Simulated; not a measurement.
input.yaml

```yaml
crystal:
  lattice:
    - [2.2881200888, -6.4512708423, 0.0]
    - [2.2881200888, 6.4512708423, 0.0]
    - [0.0, 0.0, 5.2394626348]
  atoms:
    - { symbol: Tl, position: [0.6078532921, 0.3921467079, 0.25] }
    - { symbol: Tl, position: [0.3921467079, 0.6078532921, 0.75] }
    - { symbol: I, position: [0.8655257575, 0.1344742425, 0.25] }
    - { symbol: I, position: [0.1344742425, 0.8655257575, 0.75] }
basis:
  ecutwfc: 420
kpoints:
  mp_grid: { grid: [6, 6, 6] }
  band_path:
    path:
      - [[0.0, 0.0, 0.0], [-0.5, 0.5, 0.0], [-0.28144902, 0.71855098, 0.0]]
      - [[0.28144902, 0.28144902, 0.0], [0.0, 0.0, 0.0], [0.0, 0.0, 0.5], [0.28144902, 0.28144902, 0.5]]
      - [[-0.28144902, 0.71855098, 0.5], [-0.5, 0.5, 0.5], [-0.5, 0.5, 0.0]]
      - [[0.0, 0.0, 0.0], [0.0, 0.5, 0.0], [0.0, 0.5, 0.5], [0.0, 0.0, 0.5], [-0.5, 0.5, 0.5]]
    npoints: 14
hamiltonian:
  xc: pbe
  dispersion: d3bj
scf:
  occupations: { method: gaussian, width: 0.02 }
  n_extra_bands: 10
output:
  forces: true
  stress: true
  eigenvalues: true
  populations: true
  dos: { projected: true, de: 0.02, nscf_kmesh: { grid: [9, 9, 9] } }
  bader: true
  write_density: true
  write_potential: true
  elf: true
  volumetric_format: npy
```

Run as
```bash
dft run input.yaml --threads 1 --pin off --max-ram 2560MiB --backend cpu --events-out ev --progress --plain --runs-dir out
```

Computed with DFT PBE+D3(BJ), scalar-relativistic, plane waves, PAW.

Abridged output (final results; tables in files aren't shown):

```
SCF 1 converged in 6 iterations: F = -37917.887162 eV  dr2 = 3.32e-8
SCF converged after 6 iterations
Free energy (F): -37917.887162 eV
Harris-Foulkes:  -37917.887162 eV  (|F-HF|=2.90e-8)
Internal energy: -37917.887162 eV  (E = F + TS)
E sigma→0 (E₀):  -37917.887162 eV
Fermi energy:    6.760932 eV
--- Per-component energies (eV) ---
  E_band       = -817.219560
  E_kinetic    = 1040.895628
  E_local      = -5991.035876  (includes V_loc(G=0)·N_el)
  E_nonlocal   = 453.974775
  E_hartree    = 2796.281079
  E_xc         = -718.304072
  E_vxc        = -541.587596  (∫ρ·V_xc dr)
  E_paw        = -29956.686114  (= ΣΔE_a)
  E_vpaw       = -1372.020422  (= ΣTr[D̂ρ^β])
  E_aug_tail   = 0.000058  (compensation charges beyond the density's cutoff)
  E_ewald      = -5541.835001
  E_disp       = -1.177639  (pairwise vdW)
  E_smearing   =  0.000000  (= −TS)
--- Forces (eV/Å), atoms counted from 1 ---
  atom   1  Tl     0.00000000     0.00294805     0.00000000
  atom   2  Tl     0.00000000    -0.00294805     0.00000000
  atom   3  I      0.00000000    -0.00026872     0.00000000
  atom   4  I      0.00000000     0.00026872     0.00000000
--- Stress (GPa, compression-positive) ---
        0.017434       0.000000       0.000000
        0.000000       0.005695       0.000000
        0.000000       0.000000      -0.028954
  P = ⅓ Tr σ = -0.0019 GPa (-0.019 kbar)
--- Band table (eV; the first three rows and the last of 52) ---
  k-point 0: bands = ["-38.1110", "-38.1109", "-38.1091", "-38.1087", "-38.1086", "-38.1086", "-38.1025", "-38.1024", "-38.1021", "-38.1020", "-6.0904", "-5.7706", "-4.5252", "-4.4940", "-4.4481", "-4.4405", "-4.4396", "-4.4207", "-4.4153", "-4.4093", "-4.3516", "-4.2401", "1.3107", "1.7341", "2.8943", "3.3652", "4.5182", "4.5182", "4.5674", "4.9410", "10.2731", "10.6169", "10.7539", "10.8870", "11.3891", "11.8633", "12.0503", "12.3740", "12.8248", "14.3225"]
  k-point 1: bands = ["-38.1110", "-38.1109", "-38.1091", "-38.1087", "-38.1086", "-38.1086", "-38.1025", "-38.1024", "-38.1021", "-38.1020", "-6.0435", "-5.7626", "-4.5202", "-4.4932", "-4.4562", "-4.4476", "-4.4371", "-4.4165", "-4.4127", "-4.4106", "-4.3617", "-4.2673", "1.1441", "1.3296", "2.9619", "3.9037", "4.5975", "4.6457", "4.8089", "4.8458", "9.7452", "10.3138", "10.3885", "10.8702", "10.9668", "11.4222", "11.8062", "13.1902", "13.2117", "15.0649"]
  k-point 2: bands = ["-38.1110", "-38.1110", "-38.1090", "-38.1088", "-38.1086", "-38.1086", "-38.1024", "-38.1024", "-38.1021", "-38.1020", "-5.9289", "-5.7617", "-4.5072", "-4.4918", "-4.4675", "-4.4614", "-4.4276", "-4.4156", "-4.4104", "-4.4057", "-4.3855", "-4.3333", "0.8303", "0.8417", "3.2385", "4.1485", "4.7756", "4.8113", "5.1680", "5.3718", "8.8655", "9.3879", "9.8036", "10.0467", "10.9495", "11.3390", "12.4987", "13.7284", "14.4739", "15.4047"]
  k-point 51: bands = ["-38.1110", "-38.1110", "-38.1089", "-38.1089", "-38.1086", "-38.1086", "-38.1024", "-38.1024", "-38.1020", "-38.1020", "-5.7678", "-5.7678", "-4.4896", "-4.4896", "-4.4592", "-4.4592", "-4.4390", "-4.4390", "-4.4155", "-4.4155", "-4.4138", "-4.4138", "0.2738", "0.2738", "4.8176", "4.8176", "4.9693", "4.9693", "5.6371", "5.6371", "7.9547", "7.9547", "10.0559", "10.0559", "10.2682", "10.2682", "13.7100", "13.7100", "14.3009", "14.3009"]
--- Löwdin populations: 4 sites ---
  site symbol q [e]
     0     Tl     12.9185
     1     Tl     12.9185
     2      I     17.0514
     3      I     17.0514
  spilling = 0.001003 (of n_electrons = 60.000000)
--- Bader charges: 4 sites ---
  site symbol charge [e]  shift [e]
     0     Tl      0.5466     0.0000
     1     Tl      0.5466     0.0000
     2      I     -0.5466     0.0000
     3      I     -0.5466     0.0000
  estimated error of the sums over rays = 2.5e-4 e
```

The calculation finished and met its thresholds.

The run took 98 s on 1 thread of Intel(R) Xeon(R) Platinum 8488C (Sapphire Rapids), with other jobs on the host, peak memory 0.85 GiB.

Spin–orbit coupling is left out, which can shift energies with elements as heavy as these.